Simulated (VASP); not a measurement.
Crystal: TiRh.

```
CELL_PARAMETERS angstrom
3.11520 0.00000 0.00000
0.00000 3.11520 0.00000
0.00000 0.00000 3.11520
ATOMIC_POSITIONS crystal
Ti 0.50000 0.50000 0.50000
Rh 0.00000 0.00000 0.00000
```

The cell comes from a database or a generator and needn't be the stable form of this composition.

```yaml
Program: VASP 6.6.1
Task: relaxation of cell and atoms
Functional: PBEsol
Potentials_or_basis: VASP PAW PBE potentials, release 64 (Ti_sv, Rh_pv)
Cutoff: 600 eV
k_mesh: 14 × 14 × 14
Occupations: gaussian, width 0.1 eV
Spin: no spin polarisation
```

At the start: pressure -8.2 GPa; volume 15.12 Å³/atom.

**Question.** How do energy, volume and symmetry change on relaxing?

**Answer.** Over 4 steps the energy falls by 17.1 meV/atom and the volume is 14.47 Å³/atom (-4.3 %); space group Pm-3m (No. 221, to 0.05 Å).

The path:
| step | energy change (eV) | largest force (eV/Å) | pressure (GPa) | volume (Å³) |
| --- | --- | --- | --- | --- |
| 1 | 0.0000 | 0.0000 | -8.20 | 30.23 |
| 2 | 0.0642 | 0.0000 | 17.07 | 26.97 |
| 3 | -0.0343 | 0.0000 | -0.19 | 28.97 |
| 4 | -0.0343 | 0.0000 | 0.00 | 28.94 |

Final structure:
```
Ti Rh
1.0
     3.07028    0.00000    0.00000
     0.00000    3.07028    0.00000
     0.00000    0.00000    3.07028
Ti Rh
1 1
Direct
  0.50000 0.50000 0.50000
  0.00000 0.00000 0.00000
```

Caveat: the PAW data sets were made with another functional, which shifts forces and pressure a little.

The PBEsol cell relaxation behind this (2 atoms in its input) took 2 min (wall time) on one MPI rank of AMD EPYC 9R45 (Zen 5). Launch command: `mpirun -np 1 vasp_std > vasp.out`. The host was shared with other jobs.
